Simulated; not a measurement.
Crystal: NaNiO2.

```
Ni Na O
1.0
     1.47259    0.85020    5.17285
    -1.47259    0.85020    5.17285
     0.00000   -1.70040    5.17285
Ni Na O
1 1 2
Direct
  0.00000 0.00000 0.00000
  0.50000 0.50000 0.50000
  0.73103 0.73103 0.73103
  0.26897 0.26897 0.26897
```

Measurements of this composition are mostly on another form, of space group No. 12.

Base run:

- Program: an electronic-structure code
- Functional: PBEsol
- Potentials or basis: all-electron LAPW, scalar-relativistic
- Cutoff: 395 eV
- Density cutoff: 1579 eV
- Basis error allowed: 0.002 eV/atom
- k mesh: 10 × 10 × 10
- Occupations: fermi-dirac, width 0.05 eV
- Spin: collinear spin, ferromagnetic start
- Starting moments: [1.0, 0.0, 0.0, 0.0] μB

Its results: pressure -1.2 GPa; net moment 1.00 μB per cell; site moments Ni +0.76; Na +0.01; O +0.10 μB; largest force 0.317 eV/Å.

After a change of settings the same cell gave: pressure -7.9 GPa; net moment 1.00 μB per cell; site moments Ni +0.72; Na +0.01; O +0.12 μB; largest force 0.529 eV/Å. Which change was it?
A. basis error allowed from 0.002 eV/atom to 0.001 eV/atom
B. functional from PBEsol to r2SCAN
C. functional from PBEsol to LDA

C.

LDA binds more tightly than PBEsol, so the same cell stands under less pressure.

Caveats: a cell with one magnetic atom can't hold antiferromagnetic order, which such compounds often take.

Not every run made on this cell is shown here.

Wall times with 4 atoms in the input: LDA band structure, 37 s; PBEsol band structure, 38 s; PBEsol single point, 42 s; r2SCAN band structure, 48 s. They ran on 4 threads of Arm Neoverse V2. Launch command: `dft run input.yaml --threads 4 --pin off --max-ram 12288MiB --backend cpu --events-out ev --progress --plain --runs-dir out`. Each time covers all that its run computed. The hosts were shared, so the times are rough. The program was a development build.
